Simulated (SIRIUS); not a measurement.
Set up this calculation in SIRIUS 7.12.0, as the native input.

```yaml
Task: single point
Functional: PBE
Potentials_or_basis: all-electron FP-LAPW
Cutoff: 167 eV
Basis: apw+lo standard
k_mesh: 9 × 9 × 9
Occupations: fermi-dirac, width 0.05 eV
Spin: no spin polarisation
Muffin_tin_radii: Al 2.29, As 2.4 bohr
Basis_cutoff_gk_cutoff: 3.5 1/bohr
Cutoff_of_density_and_potential_pw_cutoff: 20 1/bohr
lmax_of_the_basis: 10
lmax_of_density_and_potential: 8
Valence_relativity: iora
Core_states: Al 1s, As 1s2s2p
Local_orbitals_radial_functions: Al 12, As 14
Reference_energy_of_the_basis: 0.25 Ha
Smallest_sphere_radius_times_basis_cutoff: 8.02
Start_of_the_SCF: LDA density
```

The system is AlAs.

```
CELL_PARAMETERS angstrom
0.00000 2.64846 2.64846
2.64846 0.00000 2.64846
2.64846 2.64846 0.00000
ATOMIC_POSITIONS crystal
As 0.00000 0.00000 0.00000
Al 0.50000 0.50000 0.50000
```

Measurements of this composition are mostly on another form, of space group No. 216.

These files were run (other wordings do the same):

sirius.json

```json
{
  "control": {
    "processing_unit": "cpu",
    "std_evp_solver_name": "lapack",
    "gen_evp_solver_name": "lapack",
    "verbosity": 2,
    "print_forces": true,
    "ortho_rf": true,
    "use_second_variation": true,
    "rmt_max": 3.0,
    "num_bands_to_print": 24,
    "save_wf": true
  },
  "parameters": {
    "electronic_structure_method": "full_potential_lapwlo",
    "xc_functionals": ["XC_GGA_X_PBE", "XC_GGA_C_PBE"],
    "core_relativity": "dirac",
    "valence_relativity": "iora",
    "num_fv_states": 24,
    "smearing": "fermi_dirac",
    "smearing_width": 0.0018374661,
    "pw_cutoff": 20,
    "gk_cutoff": 3.5,
    "lmax_apw": 10,
    "lmax_rho": 8,
    "lmax_pot": 8,
    "num_mag_dims": 0,
    "auto_rmt": 0,
    "ngridk": [9, 9, 9],
    "shiftk": [0, 0, 0],
    "num_dft_iter": 80,
    "energy_tol": 1e-07,
    "density_tol": 1e-05,
    "use_symmetry": true
  },
  "settings": {"tol_ne": 1e-10},
  "iterative_solver": {"type": "exact"},
  "mixer": {"type": "anderson", "beta": 0.5, "max_history": 8},
  "unit_cell": {
    "lattice_vectors": [[0.0, 5.0048564931, 5.0048564931], [5.0048564931, 0.0, 5.0048564931], [5.0048564931, 5.0048564931, 0.0]],
    "atom_types": ["Al", "As"],
    "atom_files": {"Al": "Al.json", "As": "As.json"},
    "atoms": {"Al": [[0.5, 0.5, 0.5]], "As": [[0.0, 0.0, 0.0]]}
  }
}
```

Al.json

```json
{
  "name": "aluminium",
  "symbol": "Al",
  "number": 13,
  "mass": 26.9815386,
  "rmin": 1e-06,
  "rmt": 2.29,
  "nrmt": 800,
  "rinf": 20.43,
  "core": "1s",
  "valence": [
    {"basis": [{"enu": 0.05, "dme": 0, "n": 0, "auto": 0}, {"enu": 0.05, "dme": 1, "n": 0, "auto": 0}]},
    {"l": 0, "n": 1, "basis": [{"enu": 0.1073, "dme": 0, "n": 0, "auto": 0}]},
    {"l": 1, "n": 2, "basis": [{"enu": 0.15, "dme": 0, "n": 0, "auto": 0}]},
    {"l": 2, "n": 3, "basis": [{"enu": 0.15, "dme": 0, "n": 0, "auto": 0}]},
    {"l": 3, "n": 4, "basis": [{"enu": 0.15, "dme": 0, "n": 0, "auto": 0}]}
  ],
  "lo": [
    {
      "l": 0,
      "basis": [{"enu": 0.1073, "dme": 0, "n": 0, "auto": 0}, {"enu": 0.1073, "dme": 1, "n": 0, "auto": 0}]
    },
    {
      "l": 0,
      "basis": [{"enu": -3.695, "dme": 0, "n": 2, "auto": 1}, {"enu": -3.695, "dme": 1, "n": 2, "auto": 1}]
    },
    {
      "l": 0,
      "basis": [{"enu": -3.695, "dme": 1, "n": 2, "auto": 1}, {"enu": 0.1073, "dme": 0, "n": 0, "auto": 0}]
    },
    {
      "l": 0,
      "basis": [{"enu": 0.1073, "dme": 0, "n": 0, "auto": 0}, {"enu": 3.1584, "dme": 0, "n": 0, "auto": 0}]
    },
    {"l": 1, "basis": [{"enu": 0.15, "dme": 0, "n": 0, "auto": 0}, {"enu": 0.15, "dme": 1, "n": 0, "auto": 0}]},
    {
      "l": 1,
      "basis": [{"enu": -2.3097, "dme": 0, "n": 2, "auto": 1}, {"enu": -2.3097, "dme": 1, "n": 2, "auto": 1}]
    },
    {
      "l": 1,
      "basis": [{"enu": -2.3097, "dme": 1, "n": 2, "auto": 1}, {"enu": 0.15, "dme": 0, "n": 0, "auto": 0}]
    },
    {"l": 1, "basis": [{"enu": 0.15, "dme": 0, "n": 0, "auto": 0}, {"enu": 3.6587, "dme": 0, "n": 0, "auto": 0}]},
    {"l": 2, "basis": [{"enu": 0.15, "dme": 0, "n": 0, "auto": 0}, {"enu": 0.15, "dme": 1, "n": 0, "auto": 0}]},
    {"l": 2, "basis": [{"enu": 0.15, "dme": 1, "n": 0, "auto": 0}, {"enu": 0.15, "dme": 2, "n": 0, "auto": 0}]},
    {"l": 2, "basis": [{"enu": 0.15, "dme": 0, "n": 0, "auto": 0}, {"enu": 3.1248, "dme": 0, "n": 0, "auto": 0}]},
    {"l": 3, "basis": [{"enu": 0.15, "dme": 0, "n": 0, "auto": 0}, {"enu": 0.15, "dme": 1, "n": 0, "auto": 0}]}
  ],
  "free_atom": [... radial grid and density of the free atom, the start of the SCF ...]
}
```

As.json

```json
{
  "name": "arsenic",
  "symbol": "As",
  "number": 33,
  "mass": 74.9216,
  "rmin": 1e-06,
  "rmt": 2.4,
  "nrmt": 800,
  "rinf": 15.07,
  "core": "1s2s2p",
  "valence": [
    {"basis": [{"enu": 0.05, "dme": 0, "n": 0, "auto": 0}, {"enu": 0.05, "dme": 1, "n": 0, "auto": 0}]},
    {"l": 0, "n": 1, "basis": [{"enu": 0.0286, "dme": 0, "n": 0, "auto": 0}]},
    {"l": 1, "n": 2, "basis": [{"enu": 0.15, "dme": 0, "n": 0, "auto": 0}]},
    {"l": 2, "n": 3, "basis": [{"enu": 0.15, "dme": 0, "n": 0, "auto": 0}]},
    {"l": 3, "n": 4, "basis": [{"enu": 0.15, "dme": 0, "n": 0, "auto": 0}]}
  ],
  "lo": [
    {
      "l": 0,
      "basis": [{"enu": 0.0286, "dme": 0, "n": 0, "auto": 0}, {"enu": 0.0286, "dme": 1, "n": 0, "auto": 0}]
    },
    {
      "l": 0,
      "basis": [{"enu": 0.0286, "dme": 1, "n": 0, "auto": 0}, {"enu": 0.0286, "dme": 2, "n": 0, "auto": 0}]
    },
    {
      "l": 0,
      "basis": [{"enu": -6.6008, "dme": 0, "n": 3, "auto": 1}, {"enu": -6.6008, "dme": 1, "n": 3, "auto": 1}]
    },
    {
      "l": 0,
      "basis": [{"enu": 0.0286, "dme": 0, "n": 0, "auto": 0}, {"enu": 2.1119, "dme": 0, "n": 0, "auto": 0}]
    },
    {"l": 1, "basis": [{"enu": 0.15, "dme": 0, "n": 0, "auto": 0}, {"enu": 0.15, "dme": 1, "n": 0, "auto": 0}]},
    {
      "l": 1,
      "basis": [{"enu": -4.5509, "dme": 0, "n": 3, "auto": 1}, {"enu": -4.5509, "dme": 1, "n": 3, "auto": 1}]
    },
    {
      "l": 1,
      "basis": [{"enu": -4.5509, "dme": 1, "n": 3, "auto": 1}, {"enu": 0.15, "dme": 0, "n": 0, "auto": 0}]
    },
    {"l": 1, "basis": [{"enu": 0.15, "dme": 0, "n": 0, "auto": 0}, {"enu": 3.3444, "dme": 0, "n": 0, "auto": 0}]},
    {"l": 2, "basis": [{"enu": 0.15, "dme": 0, "n": 0, "auto": 0}, {"enu": 0.15, "dme": 1, "n": 0, "auto": 0}]},
    {
      "l": 2,
      "basis": [{"enu": -1.1585, "dme": 0, "n": 3, "auto": 1}, {"enu": -1.1585, "dme": 1, "n": 3, "auto": 1}]
    },
    {
      "l": 2,
      "basis": [{"enu": -1.1585, "dme": 1, "n": 3, "auto": 1}, {"enu": 0.15, "dme": 0, "n": 0, "auto": 0}]
    },
    {"l": 2, "basis": [{"enu": 0.15, "dme": 0, "n": 0, "auto": 0}, {"enu": 3.7611, "dme": 0, "n": 0, "auto": 0}]},
    {"l": 3, "basis": [{"enu": 0.15, "dme": 0, "n": 0, "auto": 0}, {"enu": 0.15, "dme": 1, "n": 0, "auto": 0}]},
    {"l": 3, "basis": [{"enu": 0.15, "dme": 0, "n": 0, "auto": 0}, {"enu": 3.1708, "dme": 0, "n": 0, "auto": 0}]}
  ],
  "free_atom": [... radial grid and density of the free atom, the start of the SCF ...]
}
```

sirius_start.json

```json
{
  "control": {
    "processing_unit": "cpu",
    "std_evp_solver_name": "lapack",
    "gen_evp_solver_name": "lapack",
    "verbosity": 1,
    "print_forces": false,
    "ortho_rf": true,
    "use_second_variation": true,
    "rmt_max": 3.0,
    "num_bands_to_print": 24,
    "save_wf": false
  },
  "parameters": {
    "electronic_structure_method": "full_potential_lapwlo",
    "xc_functionals": ["XC_LDA_X", "XC_LDA_C_PW"],
    "core_relativity": "dirac",
    "valence_relativity": "iora",
    "num_fv_states": 24,
    "smearing": "fermi_dirac",
    "smearing_width": 0.0055123983,
    "pw_cutoff": 20,
    "gk_cutoff": 2.8,
    "lmax_apw": 10,
    "lmax_rho": 8,
    "lmax_pot": 8,
    "num_mag_dims": 0,
    "auto_rmt": 0,
    "ngridk": [4, 4, 4],
    "shiftk": [0, 0, 0],
    "num_dft_iter": 30,
    "energy_tol": 0.01,
    "density_tol": 0.05,
    "use_symmetry": true
  },
  "settings": {"tol_ne": 1e-10},
  "iterative_solver": {"type": "exact"},
  "mixer": {"type": "anderson", "beta": 0.5, "max_history": 8},
  "unit_cell": {
    "lattice_vectors": [[0.0, 5.0048564931, 5.0048564931], [5.0048564931, 0.0, 5.0048564931], [5.0048564931, 5.0048564931, 0.0]],
    "atom_types": ["Al", "As"],
    "atom_files": {"Al": "Al.json", "As": "As.json"},
    "atoms": {"Al": [[0.5, 0.5, 0.5]], "As": [[0.0, 0.0, 0.0]]}
  }
}
```

Potentials or basis: all-electron FP-LAPW, apw+lo standard.

Launch:

```bash
$ OMP_NUM_THREADS=1 sirius.scf --input=sirius_start.json --output=start.json
$ OMP_NUM_THREADS=1 sirius.scf --input=sirius.json --output=output.json --task=1
```

It gave:

```yaml
Band_gap_on_the_k_mesh: none (metal or under the smearing width)
All_electrons_inside_the_program's_atomic_spheres: As 31.60; Al 11.29 (radii Al 2.29, As 2.4 bohr)
```

Run time: 33 s on 1 thread of Arm Neoverse V2, on a shared host, peak memory 0.42 GiB.
